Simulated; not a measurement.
# Epitaxial strain in ScAl$_{3}$: moduli and critical thickness

Computed with DFT PBE, scalar-relativistic, plane waves, PAW. Settings: 420 eV cutoff, 12×12×12 k-mesh, Gaussian smearing of 0.10 eV, no spin polarisation.

The relaxed crystal:

```
Sc Al
1.0
     4.10533    0.00000    0.00000
     0.00000    4.10533    0.00000
     0.00000    0.00000    4.10533
Sc Al
1 3
Direct
  0.00000 0.00000 0.00000
  0.50000 0.00000 0.50000
  0.00000 0.50000 0.50000
  0.50000 0.50000 0.00000
```

The a-b plane is strained alike in both directions, as on a substrate, while c and the atoms relax within the symmetry that the strain leaves. Stress is positive in compression; energies are free energies at the smearing used, per atom. In a metal the modulus and the response of c depend on the k mesh and the smearing, and in simple metals such as Al they can be off by tens of per cent.

| strain (%) | c (Å) | σ in plane (GPa) | ΔE (meV/atom) |
| --- | --- | --- | --- |
| -6.0 | 4.2173 | 16.32 | 94.64 |
| -4.0 | 4.1777 | 9.97 | 39.85 |
| -2.0 | 4.1416 | 4.53 | 9.43 |
| +0.0 | 4.1053 | 0.03 | 0.00 |
| +2.0 | 4.0691 | -3.63 | 8.13 |
| +4.0 | 4.0315 | -6.53 | 30.70 |
| +6.0 | 3.9889 | -8.77 | 64.82 |

**Question.** Get the biaxial modulus twice, from the stresses and from the energies of the innermost pair.

**Answer.** From stress: M = −Δσ/Δε = (4.53 − (-3.63)) / 0.040 = 204 GPa. Two in-plane directions each store σε/2, so the energy density is Mε²: M = (mean ΔE)/(V ε²) = 8.78 meV / (17.298 Å³ × 0.020²) × 0.16022 GPa Å³/meV = 203 GPa. The two agree.

**Question.** How well does Mε², with M from the stresses, predict the outermost points?

**Answer.** 79.3 meV predicted against 94.6 computed at -6.0 %; 79.3 meV predicted against 64.8 computed at +6.0 %. Compression costs more than stretching, the usual sign of bonds that stiffen as they shorten.

**Question.** How does c respond, and up to what thickness can a film with 1 % or 2 % misfit stay coherent on a thick substrate?

**Answer.** c answers with ε_c = −0.44 ε. In an isotropic solid that ratio is 2ν/(1 − ν), so ν = r/(2 + r) = 0.18. A film of thickness h stores Mε²h per area, 20.4 mJ/m² per nm at 1 %. The Matthews–Blakeslee balance for pure edge misfit dislocations, h = b/(8πf(1 + ν)) × (ln(h/b) + 1), with b taken as the in-plane vector a = 4.11 Å, solved by iteration, gives 4.8 nm at f = 1 % and 1.7 nm at 2 %. This is an isotropic estimate in which the moduli cancel; the real Burgers vector, glide system, anisotropy and slow kinetics can shift it by a factor of a few, mostly upward.

ScAl₃ resists in-plane strain strongly but passes little of it on to c. The inferred Poisson ratio of 0.18 is well below that typical of aluminium, where nearly free electrons give little resistance to a change of shape. The likely reason is directional Sc 3d–Al 3p hybridisation in the ordered lattice, which makes bond angles as well as bond lengths costly to change.

Because c compensates only partly, biaxial compression also reduces the volume. Short-range repulsion then grows while stretched bonds weaken, so the stress–strain slope falls steadily from the compressed to the stretched end. A single modulus therefore suits small misfits, and the match between its stress and energy values shows internal consistency rather than accuracy.

Doubling the misfit cuts the estimated critical thickness by more than half, from 4.8 to 1.7 nm, since the logarithmic dislocation term shrinks too. The smooth energy curve doesn't show that the strongly strained films would withstand shear or cell-enlarging distortions.

Wall time of the runs with 4 atoms in the input, where recorded: PBE single point, 4.6 s on one thread of Intel Xeon Platinum 8259CL (Skylake/Cascade Lake); PBE cell relaxation (6 runs), 22 to 26 s each on one thread of Intel Xeon 6975P-C (Granite Rapids). Launch command: `dft run input.yaml --threads 1 --pin off --max-ram 2560MiB --backend cpu --events-out ev --progress --plain --runs-dir out`. Each time covers all that its run computed. The hosts were shared with other jobs. The program was a development build.
